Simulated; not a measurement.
I need a displacement scan with seeded SCF runs of EuO, space group Fm-3m. Use the program through its Python package. Level of theory (first run): PBEsol, PAW, the default cutoff (420 eV here), 7×7×7 k-points, Fermi-Dirac smearing of 0.1 eV, collinear spin.

The script reads `euo.xyz`:
```text
2
Lattice="0.0 2.57195 2.57195 2.57195 0.0 2.57195 2.57195 2.57195 0.0" Properties=species:S:1:pos:R:3:initial_magmoms:R:1 pbc="T T T"
Eu    0.00000000    0.00000000    0.00000000  9.10
O     2.57195000    2.57195000    2.57195000  0.00
```

The script, `run_walk.py`:
```python
"""A displacement scan in EuO with warm starts."""

import dft as az
import numpy as np

xtal = az.Crystal.from_extxyz("euo.xyz")

start = np.array(xtal.resolved().sites[1].position)
previous, rows = None, []
for step in range(5):
    target = start + step * 0.005 * np.eye(3)[1]
    calc = xtal.move(1, to=target).calculation()
    calc = calc.functional(az.Functional.PBESOL)
    calc = calc.spin(az.SpinTreatment.COLLINEAR).occupations("Fermi-Dirac", width=0.1)
    calc = calc.scf(tolerance=1e-08).kpoints(7)
    calc = calc.forces()
    session = calc.session()
    if previous is not None:
        session.seed_next_step(previous)
    previous = session.plan(retain="density").execute()
    r = previous.report
    shift = float(np.linalg.norm((target - start) @ np.array(r["lattice"]["cell_ang"])))
    rows.append((step, shift, r["lagrangian_ev"], float(np.linalg.norm(r["forces_ev_ang"][1])), r["n_iterations"], r["n_symmetry_ops"]))
rows = [(row[0], row[1], 1000 * (row[2] - rows[0][2]), *row[3:]) for row in rows]
print("          step         moved A          dE meV  force on it eV/A      iterations  symmetry operations")
for row in rows:
    print(f"{str(row[0]):>14s}  {row[1]:14.4f}  {row[2]:14.3f}  {row[3]:16.4f}  {row[4]:14d}  {row[5]:19d}")
```

Running `python run_walk.py` prints:
```text
DeckWarning: basis.ecutwfc = 420 eV, auto-derived from the records' recommended cutoffs: set by Eu (normal level)
DeckWarning: where an SCF of this run starts from atoms to list the orders of its open shells, Eu (site 0, from 0) starts with 6.32 μB on its 4f shell and 0.68 μB on its 5d shell, in the place of the [...]
          step         moved A          dE meV  force on it eV/A      iterations  symmetry operations
             0          0.0000           0.000            0.0000              13                   48
             1          0.0182           0.301            0.0331               8                    4
             2          0.0364           1.205            0.0663               8                    4
             3          0.0546           2.713            0.0996               8                    4
             4          0.0727           4.827            0.1330               8                    4
```
(Warnings from the package without file and line, shortened.)

Notes:
- Open f shells: without a Hubbard U, without spin-orbit coupling; the state reached hangs on the start and needn't be the lowest.
- Without U the f states sit at the Fermi level and can close a real gap.
- For a metal this k-point mesh is coarse: on a finer one energies can move by several to tens of meV an atom and pressures by half a GPa or more, differences at one mesh by less.
- The starting cell is as deposited in a crystallographic database; the results hold for this polymorph, which needn't be the stable one.
- The first step keeps the crystal's symmetry; the moved atom lowers it.
- Timing: 30 s on 1 thread of Intel(R) Xeon(R) Platinum 8259CL CPU @ 2.50GHz (Skylake/Cascade Lake), with other jobs on the host, peak memory 0.49 GiB.
